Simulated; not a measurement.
# RbAlO2: input, output and frames of a trajectory

Theory: DFT PBEsol, scalar-relativistic, plane waves, PAW. Cutoff 420 eV, shifted (0.5, 0.5, 0.0 steps) 2×2×1 k-points, Fermi–Dirac smearing of 0.069 eV. The mesh is coarse. No spin polarisation.

16 atoms, starting at 1.02 times the perfect crystal's volume (space group Fd-3m, the cell as given, not relaxed at this level); constant energy, velocities drawn at 800 K, fixed cell; 30 steps of 8 fs. The run is short and not equilibrated. The time step is too long for these atoms, so the motion is inaccurate.

Self-consistency was reached.

Command:
```bash
dft run input.yaml --threads 4 --pin off --max-ram 5120MiB --backend cpu --events-out ev --progress --plain --runs-dir out
```

Input:
```yaml
crystal:
  lattice:
    - [3.9811928163, 3.9811928163, 0.0]
    - [-3.9811928163, 3.9811928163, 0.0]
    - [0.0, 0.0, 7.9623856326]
  atoms:
    - { symbol: Rb, position: [0.0, 0.0, 0.0] }
    - { symbol: Rb, position: [0.5, 0.5, 0.5] }
    - { symbol: Rb, position: [0.5, 0.0, 0.25] }
    - { symbol: Rb, position: [0.0, 0.5, 0.75] }
    - { symbol: Al, position: [0.0, 0.0, 0.5] }
    - { symbol: Al, position: [0.5, 0.5, 0.0] }
    - { symbol: Al, position: [0.5, 0.0, 0.75] }
    - { symbol: Al, position: [0.0, 0.5, 0.25] }
    - { symbol: O, position: [0.25, 0.0, 0.625] }
    - { symbol: O, position: [0.75, 0.5, 0.125] }
    - { symbol: O, position: [0.0, 0.75, 0.375] }
    - { symbol: O, position: [0.5, 0.25, 0.875] }
    - { symbol: O, position: [0.75, 0.0, 0.625] }
    - { symbol: O, position: [0.25, 0.5, 0.125] }
    - { symbol: O, position: [0.0, 0.25, 0.375] }
    - { symbol: O, position: [0.5, 0.75, 0.875] }
basis:
  ecutwfc: 420
kpoints:
  mp_grid: { grid: [2, 2, 1], shift: [0.5, 0.5, 0.0] }
hamiltonian:
  xc: pbesol
scf:
  occupations: { method: fermi_dirac, width: 0.0689 }
  lower_state_search: "off"
  convergence: { dr2_threshold: 1.0e-07 }
output:
  forces: true
  stress: true
md:
  timestep: 8.0
  n_steps: 30
  ensemble: nve
  temperature: 800.0
  initial_velocities: maxwell_boltzmann
  seed: 91762
```

Output (its end):
```
...
SCF converged after 9 iterations
Free energy (F): -19471.964403 eV
Harris-Foulkes:  -19471.964403 eV  (|F-HF|=5.62e-9)
Internal energy: -19471.964403 eV  (E = F + TS)
E sigma→0 (E₀):  -19471.964403 eV
Fermi energy:    7.384190 eV
--- Per-component energies (eV) ---
  E_band       = -305.636232
  E_kinetic    = 2287.707593
  E_local      = -5032.462397  (includes V_loc(G=0)·N_el)
  E_nonlocal   = 1125.285204
  E_hartree    = 1596.173352
  E_xc         = -1267.325121
  E_vxc        = -1422.508921  (∫ρ·V_xc dr)
  E_paw        = -13318.156404  (= ΣΔE_a)
  E_vpaw       = -456.023820  (= ΣTr[D̂ρ^β])
  E_aug_tail   = 0.019860  (compensation charges beyond the density's cutoff)
  E_ewald      = -4864.060033
  E_core_change = 0.853542  (= ΣΔE_core)
  E_smearing   = -0.000000  (= −TS)
  E_closure    = 0.000000  (closes the sum)
  Σ components = -19471.964403   (vs F -19471.964403, Δ=0.00e0)
--- Forces (eV/Å), atoms counted from 1 ---
  atom   1  Rb     0.46946304    -0.09201356     0.65093990
  atom   2  Rb     0.51764040    -0.11306752    -0.13314326
  atom   3  Rb     0.23436318     0.28216207     0.16053287
  atom   4  Rb    -0.26395763     0.01583034     0.19998541
  atom   5  Al    -0.17119423     1.23392161     0.95804154
  atom   6  Al    -0.06301324     2.30989898    -1.05193703
  atom   7  Al    -2.04742142    -0.74561528    -0.01452380
  atom   8  Al     0.06084159    -2.83250222    -0.17972624
  atom   9  O     -1.70357567    -1.73938821    -0.86303535
  atom  10  O     -0.02716927    -1.20317215    -0.55764288
  atom  11  O     -1.15402458     1.09053983     1.57645988
  atom  12  O      0.01346614     0.10972605     0.22391918
  atom  13  O      2.29195541     0.92518536    -0.66819671
  atom  14  O      0.90630718     0.88802221    -0.89514348
  atom  15  O     -0.70130941     1.30233749    -1.17919429
  atom  16  O      1.63759897    -1.43186286     1.77264379
  max |Σ_I F_I| component: 2.95e-5 eV/Å
--- Stress (GPa, compression-positive) ---
       -1.554320       0.892213      -0.449982
        0.892207      -1.392069      -1.110604
       -0.449976      -1.110598       0.187338
  P = ⅓ Tr σ = -0.9197 GPa (-9.197 kbar)
--- MD trajectory: 30 steps, t = 0.0 → 240.0 fs ---
  final state: T = 507.0 K   F+E_penalty+E_count = -19471.96440337 eV   E_kin = 0.982993 eV
  conserved energy: peak-to-peak 5.512e-1 eV (3.445e-2 eV/atom) over 240.0 fs
```

Frames along the run (Å, eV/Å; dE is the potential energy from the first frame):

```xyz
16
Lattice="3.981 3.981 0.000 -3.981 3.981 0.000 0.000 0.000 7.962" Properties=species:S:1:pos:R:3:forces:R:3 pbc="T T T" time_fs=0.00 dE_eV=0.0000 T_K=800
Rb    0.000    0.000    0.000    0.000    0.000    0.000
Rb    0.000    3.981    3.981    0.000    0.000    0.000
Rb    1.991    1.991    1.991    0.000    0.000    0.000
Rb   -1.991    1.991    5.972    0.000    0.000    0.000
Al    0.000    0.000    3.981    0.000    0.000    0.000
Al    0.000    3.981    0.000    0.000    0.000    0.000
Al    1.991    1.991    5.972    0.000    0.000    0.000
Al   -1.991    1.991    1.991    0.000    0.000    0.000
O     0.995    0.995    4.976    0.000    0.000    0.000
O     0.995    4.976    0.995    0.000    0.000    0.000
O    -2.986    2.986    2.986    0.000    0.000    0.000
O     0.995    2.986    6.967    0.000    0.000    0.000
O     2.986    2.986    4.976    0.000    0.000    0.000
O    -0.995    2.986    0.995    0.000    0.000    0.000
O    -0.995    0.995    2.986    0.000    0.000    0.000
O    -0.995    4.976    6.967    0.000    0.000    0.000
16
Lattice="3.981 3.981 0.000 -3.981 3.981 0.000 0.000 0.000 7.962" Properties=species:S:1:pos:R:3:forces:R:3 pbc="T T T" time_fs=16.00 dE_eV=0.6003 T_K=562
Rb    0.000   -0.082    0.079   -0.099    0.277   -0.181
Rb    0.074    4.014    3.944   -0.305   -0.065    0.313
Rb    1.958    2.028    1.963   -0.259   -0.091    0.289
Rb   -2.000    1.993    6.017    0.069    0.079   -0.107
Al   -0.055   -0.029    3.982    1.149    1.766   -0.251
Al   -0.077    4.007    0.026    0.880   -0.702   -0.881
Al    1.971    2.035    6.006   -0.528   -0.927   -1.260
Al   -2.045    2.020    1.983    0.590   -0.490   -0.004
O     1.051    1.024    4.889   -0.700   -0.007    0.259
O     1.061    4.954    0.935   -1.156   -0.204    0.167
O    -2.883    3.055    3.029   -0.995    0.396   -0.301
O     0.956    3.086    6.902    0.331   -0.219    0.294
O     3.045    2.879    4.952   -0.071    0.317    0.082
O    -1.011    2.836    0.896    0.532    1.116   -0.403
O    -1.050    1.073    2.993    0.887   -1.581    0.963
O    -0.991    4.910    6.846   -0.325    0.335    1.020
16
Lattice="3.981 3.981 0.000 -3.981 3.981 0.000 0.000 0.000 7.962" Properties=species:S:1:pos:R:3:forces:R:3 pbc="T T T" time_fs=40.00 dE_eV=1.0862 T_K=507
Rb   -0.005   -0.190    0.187   -0.103    0.312   -0.378
Rb    0.168    4.062    3.904   -0.362    0.033    0.306
Rb    1.896    2.079    1.935   -0.054   -0.249    0.171
Rb   -2.010    1.999    6.080    0.078   -0.031   -0.171
Al    0.014    0.053    4.005    0.738   -1.895    0.571
Al   -0.064    3.965   -0.088   -0.150    0.519    0.917
Al    1.929    1.970    5.871    2.112    2.206    2.349
Al   -2.034    2.009    1.948    0.863   -0.495    0.697
O     0.985    1.109    4.860   -0.675   -0.150   -0.272
O     0.908    4.927    0.958    0.618    1.155    1.558
O    -2.914    3.203    2.943    1.432   -1.518   -1.824
O     0.980    3.183    6.868    2.656   -2.309   -2.479
O     3.152    2.847    4.903   -0.774   -0.738    1.006
O    -0.983    2.804    0.745   -1.151   -1.323    1.697
O    -1.034    0.928    3.119   -3.517    2.986   -3.309
O    -1.090    4.897    6.932   -1.711    1.498   -0.839
16
Lattice="3.981 3.981 0.000 -3.981 3.981 0.000 0.000 0.000 7.962" Properties=species:S:1:pos:R:3:forces:R:3 pbc="T T T" time_fs=56.00 dE_eV=1.0633 T_K=536
Rb   -0.013   -0.251    0.246    0.095    0.353   -0.457
Rb    0.217    4.094    3.889   -0.466   -0.083    0.115
Rb    1.851    2.105    1.925    0.045   -0.438    0.046
Rb   -2.014    2.002    6.115    0.286   -0.035   -0.212
Al    0.053   -0.006    3.957   -0.482    0.750   -1.562
Al   -0.026    3.939   -0.157   -0.317    0.280    1.188
Al    2.047    2.036    5.868   -0.691   -2.051   -0.659
Al   -1.963    1.959    1.957   -2.257    1.552   -2.474
O     0.877    1.206    4.872    0.021   -0.353   -0.421
O     0.769    4.990    1.118   -0.476   -0.970   -1.297
O    -2.878    3.207    2.708   -1.103    1.346    1.575
O     1.165    3.124    6.716   -2.735    3.537    2.547
O     3.191    2.814    4.934    1.682    0.649   -1.246
O    -1.009    2.731    0.767    1.602    0.545   -1.348
O    -1.248    0.969    2.993    3.115   -3.454    3.346
O    -1.280    4.972    7.039    1.682   -1.628    0.859
16
Lattice="3.981 3.981 0.000 -3.981 3.981 0.000 0.000 0.000 7.962" Properties=species:S:1:pos:R:3:forces:R:3 pbc="T T T" time_fs=72.00 dE_eV=1.1042 T_K=497
Rb   -0.018   -0.300    0.291   -0.174    0.606   -1.042
Rb    0.254    4.123    3.878   -0.561   -0.210    0.354
Rb    1.808    2.118    1.916    0.078   -0.457    0.043
Rb   -2.010    2.005    6.144    0.412    0.019   -0.466
Al    0.059   -0.008    3.802    1.082    0.722    2.967
Al   -0.022    3.950   -0.114   -0.758    0.500    0.851
Al    2.101    2.005    5.864   -1.406    0.639    0.644
Al   -2.017    1.964    1.854    0.160   -0.709    0.800
O     0.803    1.278    4.848    1.070   -0.131   -0.096
O     0.610    4.964    1.149    1.654    0.990    0.697
O    -2.914    3.322    2.620    1.886   -1.235   -0.790
O     1.137    3.388    6.767    1.949   -1.302   -1.517
O     3.384    2.788    4.879   -0.721   -1.553    1.090
O    -0.872    2.670    0.674   -0.950   -1.917    1.320
O    -1.226    0.751    3.096   -2.846    2.730   -3.049
O    -1.304    4.901    7.197   -0.873    1.307   -1.804
16
Lattice="3.981 3.981 0.000 -3.981 3.981 0.000 0.000 0.000 7.962" Properties=species:S:1:pos:R:3:forces:R:3 pbc="T T T" time_fs=96.00 dE_eV=1.2464 T_K=354
Rb   -0.038   -0.341    0.302   -0.268    0.606   -1.028
Rb    0.273    4.156    3.881   -0.955   -0.256    0.437
Rb    1.748    2.115    1.907    0.241   -0.375    0.137
Rb   -1.981    2.012    6.162    0.308    0.279   -0.549
Al    0.092    0.067    3.850   -0.693   -1.492   -0.386
Al   -0.108    3.976    0.005   -0.157   -1.124   -1.938
Al    1.996    2.088    5.917    1.156    0.018   -0.555
Al   -2.038    1.916    1.821    0.135    1.157    0.030
O     0.899    1.322    4.752   -0.264    0.114    0.123
O     0.568    5.007    1.181    0.199    0.364    0.051
O    -2.717    3.406    2.553   -0.401   -0.059    1.057
O     1.328    3.544    6.685   -1.521   -0.344    1.171
O     3.540    2.545    4.933   -0.732    1.755   -0.498
O    -0.734    2.344    0.674   -0.049    1.632   -0.497
O    -1.388    0.754    2.866    2.566   -1.522    2.065
O    -1.405    4.935    7.151    0.434   -0.753    0.380
16
Lattice="3.981 3.981 0.000 -3.981 3.981 0.000 0.000 0.000 7.962" Properties=species:S:1:pos:R:3:forces:R:3 pbc="T T T" time_fs=112.00 dE_eV=1.1215 T_K=444
Rb   -0.062   -0.346    0.272   -0.072    0.480   -0.537
Rb    0.254    4.168    3.899   -0.758   -0.135    0.168
Rb    1.716    2.099    1.905    0.327   -0.386    0.201
Rb   -1.951    2.025    6.153    0.122    0.090   -0.594
Al    0.059   -0.013    3.892    2.726   -0.012    0.924
Al   -0.164    3.897   -0.079    1.452    1.422    0.318
Al    2.008    2.183    5.895    0.330   -1.649    0.121
Al   -1.990    1.961    1.854    0.375   -0.823    0.598
O     0.946    1.355    4.701   -0.347    0.124    0.707
O     0.537    5.047    1.158    1.092    0.225    0.200
O    -2.630    3.463    2.702    0.601   -1.928   -0.357
O     1.241    3.546    6.802    0.063   -0.959   -0.552
O     3.505    2.627    4.916   -0.799    0.499    0.799
O    -0.651    2.360    0.605   -1.783   -0.081    1.148
O    -1.152    0.607    2.936   -2.672    2.339   -2.121
O    -1.416    4.857    7.150   -0.658    0.794   -1.025
16
Lattice="3.981 3.981 0.000 -3.981 3.981 0.000 0.000 0.000 7.962" Properties=species:S:1:pos:R:3:forces:R:3 pbc="T T T" time_fs=128.00 dE_eV=0.5551 T_K=711
Rb   -0.087   -0.336    0.226    0.085    0.421   -0.246
Rb    0.213    4.177    3.922   -0.416   -0.093    0.036
Rb    1.692    2.072    1.908    0.208   -0.241    0.084
Rb   -1.916    2.040    6.128    0.146   -0.241   -0.364
Al    0.203   -0.060    3.949   -0.551    1.803   -1.215
Al   -0.140    3.923   -0.131    0.021    1.260    1.703
Al    2.044    2.137    5.888   -1.665   -0.637    0.600
Al   -1.910    1.935    1.929   -0.760   -0.378   -1.081
O     0.935    1.394    4.739   -0.590   -0.749   -0.349
O     0.650    5.123    1.161   -0.860   -0.997   -1.085
O    -2.492    3.283    2.840   -0.976    0.648    1.206
O     1.181    3.409    6.825    0.328   -0.142   -0.724
O     3.357    2.787    5.009    1.406    0.643   -0.524
O    -0.795    2.419    0.666    0.428    1.446   -0.686
O    -1.153    0.705    2.819    1.838   -1.780    1.835
O    -1.486    4.864    7.027    1.358   -0.962    0.810
16
Lattice="3.981 3.981 0.000 -3.981 3.981 0.000 0.000 0.000 7.962" Properties=species:S:1:pos:R:3:forces:R:3 pbc="T T T" time_fs=144.00 dE_eV=0.4857 T_K=728
Rb   -0.111   -0.315    0.171    0.176    0.293   -0.516
Rb    0.160    4.183    3.946   -0.135   -0.010    0.326
Rb    1.675    2.039    1.915    0.222   -0.071   -0.012
Rb   -1.878    2.049    6.092    0.180   -0.285   -0.367
Al    0.296    0.037    3.912   -2.096   -1.938    1.112
Al   -0.104    4.050   -0.055    0.575   -2.117   -1.503
Al    1.979    2.033    5.900    1.167    0.948   -0.206
Al   -1.885    1.869    1.940   -0.009    0.223    0.046
O     0.866    1.365    4.756    0.965    1.267    0.340
O     0.679    5.079    1.040    1.325    1.128    1.674
O    -2.446    3.127    3.097    0.453   -0.731   -0.875
O     1.147    3.280    6.771   -1.008    1.088    1.289
O     3.348    2.984    5.082   -0.084   -1.069    0.181
O    -0.912    2.656    0.670   -0.104   -0.638    1.136
O    -0.962    0.630    2.883   -1.210    0.938   -2.055
O    -1.382    4.757    6.999   -0.415    0.974   -0.570
16
Lattice="3.981 3.981 0.000 -3.981 3.981 0.000 0.000 0.000 7.962" Properties=species:S:1:pos:R:3:forces:R:3 pbc="T T T" time_fs=168.00 dE_eV=0.4640 T_K=760
Rb   -0.135   -0.268    0.065    0.401    0.069   -0.191
Rb    0.072    4.191    3.998   -0.090   -0.050    0.075
Rb    1.661    1.984    1.923    0.233   -0.072    0.026
Rb   -1.810    2.048    6.022    0.175   -0.151    0.021
Al    0.215   -0.060    4.006   -0.054    0.648   -0.775
Al   -0.023    4.020   -0.033   -1.105    0.570   -0.033
Al    2.036    2.096    5.947   -1.699    0.003   -1.613
Al   -1.841    1.871    1.979   -1.024    0.755    1.185
O     0.884    1.465    4.706    0.194   -0.763   -0.278
O     0.849    5.130    1.094   -1.581   -1.024   -1.166
O    -2.417    2.849    3.371   -1.179    0.697    0.176
O     1.062    3.191    6.836   -0.532    0.940    1.156
O     3.301    3.013    5.242    1.126    0.842   -1.193
O    -1.041    2.895    0.907    1.613    1.229   -1.209
O    -0.862    0.614    2.569    1.781   -2.000    1.821
O    -1.302    4.831    6.855    1.741   -1.694    2.000
16
Lattice="3.981 3.981 0.000 -3.981 3.981 0.000 0.000 0.000 7.962" Properties=species:S:1:pos:R:3:forces:R:3 pbc="T T T" time_fs=184.00 dE_eV=0.8252 T_K=611
Rb   -0.137   -0.234   -0.015    0.347   -0.088    0.035
Rb    0.011    4.195    4.036   -0.114    0.042   -0.099
Rb    1.661    1.945    1.928    0.361    0.103   -0.230
Rb   -1.759    2.041    5.975    0.032   -0.164    0.457
Al    0.160   -0.108    4.024    1.135    2.072   -2.336
Al   -0.070    4.036   -0.020    0.594    0.672    0.920
Al    2.007    2.154    5.911   -0.366   -1.479    0.275
Al   -1.847    1.951    2.096   -0.553   -1.686   -0.935
O     0.923    1.431    4.595    0.707    0.215    1.095
O     0.799    5.081    1.050    1.649    1.670    1.490
O    -2.562    2.750    3.544    1.045   -0.811   -1.248
O     1.037    3.185    6.969    1.228   -1.208   -1.191
O     3.358    3.062    5.236   -1.798   -0.846    1.379
O    -0.981    3.074    1.052   -1.020   -1.559    1.276
O    -0.669    0.435    2.493   -1.276    1.311    0.925
O    -1.130    4.832    6.900   -1.973    1.757   -1.812
16
Lattice="3.981 3.981 0.000 -3.981 3.981 0.000 0.000 0.000 7.962" Properties=species:S:1:pos:R:3:forces:R:3 pbc="T T T" time_fs=200.00 dE_eV=0.9536 T_K=557
Rb   -0.130   -0.202   -0.094    0.217   -0.104    0.159
Rb   -0.054    4.200    4.072    0.018    0.053   -0.131
Rb    1.671    1.909    1.927    0.358    0.375   -0.311
Rb   -1.707    2.030    5.940   -0.123   -0.230    0.484
Al    0.186   -0.034    3.919    0.597   -1.933    2.196
Al   -0.085    4.115    0.052    0.546   -0.218    0.449
Al    1.947    2.070    5.875    0.591    2.266    0.500
Al   -1.901    1.887    2.153    2.020   -0.457    0.207
O     1.039    1.396    4.608   -0.974   -0.862   -0.858
O     0.919    5.209    1.155   -2.355   -1.572   -2.292
O    -2.602    2.577    3.568   -0.339    1.106    0.334
O     1.077    3.104    7.036   -1.205    0.445    0.354
O     3.284    3.095    5.288   -0.011    1.054   -1.450
O    -0.997    3.106    1.301    0.946    1.049   -1.315
O    -0.654    0.430    2.525   -1.742    1.590   -0.730
O    -1.140    4.975    6.801    1.455   -2.561    2.403
16
Lattice="3.981 3.981 0.000 -3.981 3.981 0.000 0.000 0.000 7.962" Properties=species:S:1:pos:R:3:forces:R:3 pbc="T T T" time_fs=224.00 dE_eV=0.5319 T_K=701
Rb   -0.105   -0.161   -0.201    0.430   -0.121    0.579
Rb   -0.148    4.210    4.118    0.264   -0.092   -0.237
Rb    1.704    1.876    1.908    0.226    0.356   -0.046
Rb   -1.635    2.001    5.916   -0.101   -0.136    0.361
Al    0.216   -0.153    3.942   -0.533    1.687   -0.566
Al   -0.067    4.110    0.187    0.658   -0.451   -0.041
Al    1.986    2.152    5.941   -0.184   -0.935    0.068
Al   -1.866    1.856    2.136    0.462    0.709    0.418
O     1.102    1.260    4.576    0.675    0.696    1.518
O     0.869    5.315    1.047    0.153   -0.040   -0.454
O    -2.700    2.549    3.581    0.959   -0.768   -0.861
O     0.929    3.014    7.145    0.803   -0.701   -0.732
O     3.076    3.315    5.102   -1.609   -1.404    2.080
O    -0.920    3.243    1.457   -0.414   -0.792   -0.037
O    -0.768    0.531    2.628   -0.199    0.291   -0.657
O    -1.057    4.852    6.953   -1.592    1.700   -1.392
16
Lattice="3.981 3.981 0.000 -3.981 3.981 0.000 0.000 0.000 7.962" Properties=species:S:1:pos:R:3:forces:R:3 pbc="T T T" time_fs=240.00 dE_eV=1.0186 T_K=507
Rb   -0.074   -0.139   -0.255    0.469   -0.092    0.651
Rb   -0.203    4.214    4.142    0.518   -0.113   -0.133
Rb    1.735    1.867    1.890    0.234    0.282    0.161
Rb   -1.591    1.977    5.916   -0.264    0.016    0.200
Al    0.161   -0.171    3.972   -0.171    1.234    0.958
Al   -0.040    4.017    0.201   -0.063    2.310   -1.052
Al    2.014    2.136    6.020   -2.047   -0.746   -0.015
Al   -1.862    1.979    2.109    0.061   -2.833   -0.180
O     1.204    1.244    4.744   -1.704   -1.739   -0.863
O     0.898    5.432    0.932   -0.027   -1.203   -0.558
O    -2.690    2.516    3.494   -1.154    1.091    1.576
O     0.864    2.902    7.158    0.013    0.110    0.224
O     2.801    3.349    5.140    2.292    0.925   -0.668
O    -0.904    3.243    1.514    0.906    0.888   -0.895
O    -0.753    0.510    2.656   -0.701    1.302   -1.179
O    -1.170    4.927    6.942    1.638   -1.432    1.773
```

Wall-clock times with 16 atoms in the input: PBEsol single point, 1.4 s; PBEsol dynamics run, 33 s. They ran on 4 threads (processor not recorded). This isn't a like-for-like benchmark. The program was a development build.
